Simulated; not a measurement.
**TiTe2 under changes of volume**

One of the cells (26.760 Å³/atom); the others are scaled copies at fixed shape and fractional positions:

```
Te Ti
1.0
     3.77700    0.00000    0.00000
    -1.88850    3.27098    0.00000
     0.00000    0.00000    6.49800
Te Ti
2 1
Cartesian
  0.0000 2.1807 4.7903
  1.8885 1.0903 1.7077
  0.0000 0.0000 0.0000
```

```yaml
Program: an electronic-structure code
Functional: r2SCAN
Potentials_or_basis: all-electron LAPW, scalar-relativistic
Cutoff: 222 eV (chosen from the basis error)
Basis_error_allowed: 0.002 eV/atom
k_mesh: 8 × 8 × 4
Occupations: fermi-dirac, width 0.05 eV
Spin: no spin polarisation
```

| volume (Å³/atom) | energy over the lowest point (meV/atom) | pressure (GPa) | largest force (eV/Å) |
| --- | --- | --- | --- |
| 25.154 | ? | ? | ? |
| 25.689 | 16.98 | 4.0 | 0.152 |
| 26.225 | 6.35 | 2.4 | 0.040 |
| 26.760 | 0.88 | 0.9 | 0.219 |
| 27.295 | 0.00 | -0.4 | 0.385 |
| 27.830 | 3.40 | -1.6 | 0.539 |
| 28.365 | 10.58 | -2.7 | 0.682 |

Q: What does the run at 25.154 Å³/atom give?

A: Energy over the lowest point 33.28 meV/atom; pressure 5.8 GPa; largest force 0.358 eV/Å.

Worked out: A Birch-Murnaghan fit of order 3 (a polynomial in V^(-2/3)) to the other rows has its minimum at 27.13 Å³/atom with B0 = V·E''(V) = 66 GPa and B' = 3.9 at fixed shape and positions, which overstates the stiffness. It gives 33.23 meV/atom at 25.154 Å³/atom, against the run's 33.28, and -dE/dV = 5.8 GPa, against 5.8.

Energies are extrapolated to zero smearing.

Run times: 7 timed runs behind this (r2SCAN single point; inputs of 3 atoms) needed 8.5 to 9.9 s of wall time each (median 9.1 s), on 2 threads of Arm Neoverse V2. Launch command: `dft run input.yaml --threads 2 --pin off --max-ram 8192MiB --backend cpu --events-out ev --progress --plain --runs-dir out`. The hosts were shared with other jobs. The program was a development build.
